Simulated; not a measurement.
A trial structure of Sr₂ZrO₄ was built thus: random cell by space group and Wyckoff sites (P4, No. 75). Its size is a rough estimate.

```yaml
crystal:
  lattice:
    - [4.04084, 0.00000, 0.00000]
    - [0.00000, 4.04084, 0.00000]
    - [0.00000, 0.00000, 8.39670]
  atoms:
    - { symbol: Sr, position: [0.50000, 0.50000, 0.34382] }
    - { symbol: Sr, position: [0.50000, 0.50000, 0.73013] }
    - { symbol: Zr, position: [0.00000, 0.00000, 0.68012] }
    - { symbol: O, position: [0.51823, 0.83561, 0.99365] }
    - { symbol: O, position: [0.48177, 0.16439, 0.99365] }
    - { symbol: O, position: [0.16439, 0.51823, 0.99365] }
    - { symbol: O, position: [0.83561, 0.48177, 0.99365] }
```

The calculation used an electronic-structure code, DFT PBE, scalar-relativistic, plane waves, PAW. Cutoff 420 eV, Gaussian smearing, Γ-centred meshes. Cell and atoms relax first on a coarse mesh and then on a finer one. In between, the cell is made exact in the group found at 0.06 Å. In metals the finer mesh still leaves noise of several meV/atom or more. The steps can't lower the symmetry of their start. No spin polarisation in the relaxation; trial moments died out in a coarse test.

A guess keeps its type if space group and coordination stay and the shape of the cell changes little (axis ratios within about 15 %, angles within 6°); the volume may change.

Task: Does it keep its structure type, or change into something else?

Result: It doesn't keep its type. The symmetry goes from P4 (No. 75) to P4/mmm (No. 123). The volume per atom grows by 86.4 %, from 19.6 to 36.5 Å³. The shortest distance goes from 1.34 Å (O–O) to 2.01 Å (Zr–O). Counting neighbours within 15 % of an atom's shortest distance, the start has O 1, Sr 5/8, Zr 4 and the end O 1, Sr 4, Zr 4. In detail, at the end Sr is surrounded by 4 O at 2.42 Å and 1 Sr at 2.84 Å; around Zr lie 4 O at 2.01 Å; O is surrounded by 1 Zr at 2.01 Å and 2 Sr at 2.42 Å.

Space group P4/mmm (No. 123). a = 5.613 Å, b = 5.613 Å, c = 8.112 Å, α = 90.00°, β = 90.00°, γ = 90.00°
| atom | site | symmetry | x | y | z |
| --- | --- | --- | --- | --- | --- |
| Sr | 2h | 4mm | 0.5000 | 0.5000 | 0.6753 |
| Zr | 1b | 4/mmm | 0.0000 | 0.0000 | 0.5000 |
| O | 4k | m.2m | 0.7464 | 0.7464 | 0.5000 |

Formation energies are uncorrected and refer to the elements' standard structures at the same level (O₂ as a molecule).

Task: At what energy does it end?

Result: −1.97 eV/atom.

The last run used an 8×8×6 mesh (in the run's order of axes) for its 7-atom cell and Gaussian smearing of 0.10 eV. Weakly bound directions are ill-defined at this level, which has no dispersion term. A structure relaxed within its symmetry needn't be a true minimum. Another cell of Sr2ZrO4 relaxed alike, in I4/mmm (a Materials Project cell), lies 1.13 eV/atom lower, so this cell isn't the stable form at this level.

In counts of neighbours, a slash parts the counts of unlike sites.

Wall-clock times with 7 atoms in the input, where recorded: PBE single point (2 runs), 6.5 to 36 s each; PBE cell relaxation (3 runs), 2 to 4.5 min each. They ran on one thread of Arm Neoverse V1. Launch command: `dft run input.yaml --threads 1 --pin off --max-ram 2560MiB --backend cpu --events-out ev --progress --plain --runs-dir out`. The times give a sense of scale, and aren't a controlled comparison. The hosts were shared, and the program was a development build.
